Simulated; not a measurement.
Runs of the program on NaI. It takes space group Fm-3m (No. 225, cubic). Conventional cell: a = 6.473 Å, b = 6.473 Å, c = 6.473 Å, α = 90.00°, β = 90.00°, γ = 90.00°. I (site symmetry m-3m) is surrounded by 6 Na at 3.24 Å. Na (site symmetry m-3m) has 6 I at 3.24 Å as nearest neighbours.

| task | level | potentials or basis | k mesh | cutoff (eV) | basis error allowed | gap on the mesh (eV) | pressure (GPa) |
| --- | --- | --- | --- | --- | --- | --- | --- |
| single point | PBE0 | all-electron PAW datasets made for the crystal | 6 × 6 × 6 | 290 | - | 5.34 | 0.1 |
| band structure | LDA | all-electron LAPW, scalar-relativistic | 7 × 7 × 7 | 133 | 0.001 eV/atom | 3.33 | -1.6 |
| band structure | r2SCAN | all-electron LAPW, scalar-relativistic | 7 × 7 × 7 | 133 | 0.001 eV/atom | (b) | -0.1 |
| band structure | PBEsol | all-electron LAPW, scalar-relativistic | 7 × 7 × 7 | 133 | 0.001 eV/atom | 3.51 | -0.5 |
| single point | HSE06 | all-electron PAW datasets made for the crystal | 6 × 6 × 6 | 290 | - | (a) | 0.1 |

Alike in all rows: no spin polarisation; cell as given; smearing fermi-dirac 0.05 eV.

Question: Estimate the missing entries.

Answer: (a) 4.67; (b) 4.43.

Caveats: spin-orbit coupling is left out, which moves the levels of the heavy elements.

A k mesh can miss the band edges, and the runs leave out spin-orbit coupling on I.

The runs don't all hold the same shells in valence.

Runs at the PBE level aren't shown here.

Wall times with 2 atoms in the input: LDA band structure, 6.4 s; PBEsol band structure, 6.7 s; r2SCAN band structure, 8.4 s; PBE0 single point, 3.9 min; HSE06 single point, 4.1 min. They ran on one thread of Arm Neoverse V1. Launch command: `dft run input.yaml --threads 1 --pin off --max-ram 3072MiB --backend cpu --events-out ev --progress --plain --runs-dir out`. Each time covers all that its run computed. The hosts were shared with other jobs. The program was a development build.
